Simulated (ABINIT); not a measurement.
EuF2:

```
CELL_PARAMETERS angstrom
0.00000 2.89800 2.89800
2.89800 0.00000 2.89800
2.89800 2.89800 0.00000
ATOMIC_POSITIONS crystal
Eu 0.00000 0.00000 0.00000
F 0.75000 0.75000 0.75000
F 0.25000 0.25000 0.25000
```

```yaml
Program: ABINIT 10.8.3 (patched build)
Task: relaxation of cell and atoms
Functional: LDA
Potentials_or_basis: JTH PAW LDA v2.0
Cutoff: 626 eV
k_mesh: 6 × 6 × 6
Occupations: fermi-dirac, width 0.05 eV
Spin: collinear spin, ferromagnetic start
Starting_moments: "[7.0, 0.0, 0.0] μB"
```

At the start: pressure -4.5 GPa; volume 16.23 Å³/atom.

Where does the relaxation end?

Over 5 steps the energy falls by 12.9 meV/atom and the volume is 15.35 Å³/atom (-5.4 %); space group Fm-3m (No. 225, to 0.05 Å); moment 6.99 μB per cell.

Step by step:
| step | energy change (eV) | largest force (eV/Å) | pressure (GPa) | volume (Å³) |
| --- | --- | --- | --- | --- |
| 1 | 0.0000 | 0.0000 | -4.45 | 48.68 |
| 2 | -0.0164 | 0.0000 | -3.49 | 48.02 |
| 3 | -0.0385 | 0.0000 | 0.46 | 45.81 |
| 4 | -0.0388 | 0.0000 | -0.03 | 46.05 |
| 5 | -0.0388 | 0.0000 | 0.00 | 46.04 |

Final structure:
```xyz
3
Lattice="0.0000 2.8447 2.8447 2.8447 0.0000 2.8447 2.8447 2.8447 0.0000" Properties=species:S:1:pos:R:3 pbc="T T T"
Eu    0.0000    0.0000    0.0000
F     4.2670    4.2670    4.2670
F     1.4223    1.4223    1.4223
```

Caveat: a cell with one magnetic atom can't hold antiferromagnetic order, which such compounds often take; without U or exact exchange the f levels are misplaced, which can close gaps and shift moments and volumes.

Timing: the LDA cell relaxation behind this (3 atoms in its input) took 1.8 min on 4 MPI ranks of Intel Xeon 6975P-C (Granite Rapids). Launch command: `mpirun --bind-to none -np 4 abinit run.abi > log 2>&1`. The host was shared, so the time is rough.
